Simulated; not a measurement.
# Telling polymorphs of Al₂ZnS₄ apart by ²⁷Al

The numbers come from a DFT calculation (PBE, plane waves and PAW, scalar-relativistic, 420 eV cutoff). Q(²⁷Al) = 146.6 mb, I = 5/2. The cells come from the COD and the Materials Project (computed, not necessarily observed phases), with the atoms as given or relaxed (PBE, cell held). Calculated pressures reach 2 GPa in size in them. Spin–orbit coupling is left out.

Problem. Rank the structures by their largest ²⁷Al |C_Q|, smallest first.
A.
Al2ZnS4
Space group Pnma (No. 62); a = 12.4750, b = 7.2218, c = 5.9105 Å.

| site | Wyckoff | site symmetry | x | y | z |
| --- | --- | --- | --- | --- | --- |
| Al1 | 4c | .m. | 0.9147 | 0.7500 | 0.5895 |
| Al5 | 4a | -1 | 0.0000 | 0.5000 | 0.0000 |
| Zn | 4c | .m. | 0.7339 | 0.7500 | 0.0037 |
| S13 | 4c | .m. | 0.9139 | 0.7500 | 0.2089 |
| S17 | 4c | .m. | 0.5759 | 0.7500 | 0.7319 |
| S21 | 8d | 1 | 0.8400 | 0.5032 | 0.7599 |
B.
Al2ZnS4
Space group Fd-3m:1 (No. 227); a = 10.0050 Å.

```
site  Wyckoff  site symmetry       x       y       z
  Al      16c           .-3m  0.6250  0.6250  0.1250
  Zn       8b           -43m  0.0000  0.0000  0.5000
   S      32e            .3m  0.8656  0.8656  0.3656
```

Solution. B (0.702 MHz), A (2.66 MHz).

Timing: of two timed runs behind this (inputs of 14 to 28 atoms), the shorter took 30 s of wall time and the longer 73 s, on one thread of Arm Neoverse V2 (where recorded). Launch command of the longer: `dft run input.yaml --threads 1 --pin off --max-ram 2560MiB --backend cpu --events-out ev --progress --plain --runs-dir out`. Some hosts were shared with other jobs. The program was a development build.
